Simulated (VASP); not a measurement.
A calculation with VASP 6.6.1 of RbVBr3 (native input, structure from a POSCAR):

Contents of INCAR:

```
SYSTEM = RbVBr3
ALGO = Fast ; EDIFF = 1E-7
ENCUT = 520 ; GGA = PE
ISIF = 2 ; ISMEAR = 0
ISPIN = 2 ; LASPH = .TRUE.
LCHARG = .FALSE. ; LMAXMIX = 4
LORBIT = 11 ; LREAL = .FALSE.
LWAVE = .FALSE. ; MAGMOM = 0 0 0 0 0 0 0 0 2 2
NBANDS = 58 ; NELM = 100
PREC = Accurate ; SIGMA = 0.1
```

The input KPOINTS:

```
k-points
0
G
  4 4 5
  0 0 0
```

File POSCAR:

```
RbVBr3
1.0
    7.4080000000      0.0000000000      0.0000000000
   -3.7040000000      6.4155161912      0.0000000000
    0.0000000000      0.0000000000      6.2800000000
Rb Br V
2 6 2
Direct
    0.6666666667      0.3333333333      0.2500000000
    0.3333333333      0.6666666667      0.7500000000
    0.3331999999      0.1666000000      0.7500000000
    0.1666000000      0.8334000000      0.2500000000
    0.8334000000      0.6668000001      0.7500000000
    0.6668000001      0.8334000000      0.2500000000
    0.8334000000      0.1666000000      0.7500000000
    0.1666000000      0.3331999999      0.2500000000
    0.0000000000      0.0000000000      0.5000000000
    0.0000000000      0.0000000000      0.0000000000
```

Potentials or basis: VASP PAW PBE potentials, release 64 (Rb_sv, Br, V_sv).

The run is started by

```sh
$ cat potpaw_PBE.64/Rb_sv/POTCAR potpaw_PBE.64/Br/POTCAR potpaw_PBE.64/V_sv/POTCAR > POTCAR
$ mpirun -np 1 vasp_std > vasp.out
```

Problem. Write the same calculation in another form: ASE script, structure from a P1 CIF.

Solution. As run:

Contents of run.py:

```python
from ase.calculators.vasp import Vasp
from ase.dft.bandgap import bandgap
from ase.io import read

atoms = read('RbVBr3.cif')
atoms.set_initial_magnetic_moments([0.0, 0.0, 0.0, 0.0, 0.0, 0.0, 0.0, 0.0, 2.0, 2.0])
calc = Vasp(
    directory='calc',
    xc='pbe',
    pp='PBE',
    setups='recommended',
    prec='Accurate',
    encut=520,
    ediff=1e-07,
    ismear=0,
    sigma=0.1,
    lreal=False,
    lasph=True,
    nelm=150,
    algo='Normal',
    isif=2,
    lwave=False,
    lcharg=False,
    ispin=2,
    lorbit=11,
    lmaxmix=4,
    kpts=[4, 4, 5],
    gamma=True,
)
atoms.calc = calc

print('energy (eV):', atoms.get_potential_energy())
print('free energy (eV):', atoms.get_potential_energy(force_consistent=True))
print('forces (eV/A):')
print(atoms.get_forces())
print('stress (eV/A^3, Voigt):', atoms.get_stress())
print('Fermi level (eV):', calc.get_fermi_level())
print('moment (muB):', atoms.get_magnetic_moment())
print('site moments (muB):', atoms.get_magnetic_moments())
gap, top, bottom = bandgap(calc)
print('band gap (eV):', gap, 'from (spin, k, band)', top, 'to', bottom)
```

RbVBr3.cif

```cif
data_RbVBr3
_cell_length_a 7.40800000
_cell_length_b 7.40800000
_cell_length_c 6.28000000
_cell_angle_alpha 90.00000000
_cell_angle_beta 90.00000000
_cell_angle_gamma 120.00000000
_space_group_name_H-M_alt 'P1'
_space_group_name_Hall 'P 1'
_space_group_IT_number 1
loop_
_space_group_symop_operation_xyz
'x,y,z'
loop_
_atom_site_label
_atom_site_type_symbol
_atom_site_symmetry_multiplicity
_atom_site_Wyckoff_symbol
_atom_site_fract_x
_atom_site_fract_y
_atom_site_fract_z
_atom_site_occupancy
Rb1 Rb 1 a 0.6666666667 0.3333333333 0.2500000000 1
Rb2 Rb 1 a 0.3333333333 0.6666666667 0.7500000000 1
Br1 Br 1 a 0.3331999999 0.1666000000 0.7500000000 1
Br2 Br 1 a 0.1666000000 0.8334000000 0.2500000000 1
Br3 Br 1 a 0.8334000000 0.6668000001 0.7500000000 1
Br4 Br 1 a 0.6668000001 0.8334000000 0.2500000000 1
Br5 Br 1 a 0.8334000000 0.1666000000 0.7500000000 1
Br6 Br 1 a 0.1666000000 0.3331999999 0.2500000000 1
V1 V 1 a 0.0000000000 0.0000000000 0.5000000000 1
V2 V 1 a 0.0000000000 0.0000000000 0.0000000000 1
```

Potentials or basis: VASP PAW PBE potentials, release 64 (Rb_sv, Br, V_sv).

The run is started by

```sh
$ python run.py
```

Both were run:

|  | native input, structure from a POSCAR | ASE script, structure from a P1 CIF |
| --- | --- | --- |
| Pressure | 0.7 GPa | 0.7 GPa |
| Largest force | 0.280 eV/Å | 0.280 eV/Å |
| Band gap on the k mesh | 0.33 eV, indirect (least direct gap 0.37 eV) | 0.33 eV, indirect (least direct gap 0.37 eV) |
| Net moment | 6.00 μB per cell | 6.00 μB per cell |
| Site moments | Rb +0.00; Br -0.01; V +2.61 μB | Rb +0.00; Br -0.01; V +2.61 μB |
| Valence electrons inside the program's atomic spheres | Rb 7.30; Br 4.90; V 11.34 | Rb 7.30; Br 4.90; V 11.34 |

Keys that steer only the numerical path or the files written may differ.

Caveat: an odd mesh through Γ misses points on the zone boundary, where band edges often lie.

Run times: of two timed runs behind this (PBE single point; inputs of 10 atoms), the shorter took 8.3 min of wall time and the longer 14 min, on one MPI rank of Intel Xeon Platinum 8375C (Ice Lake). The hosts were shared, so the times are rough.
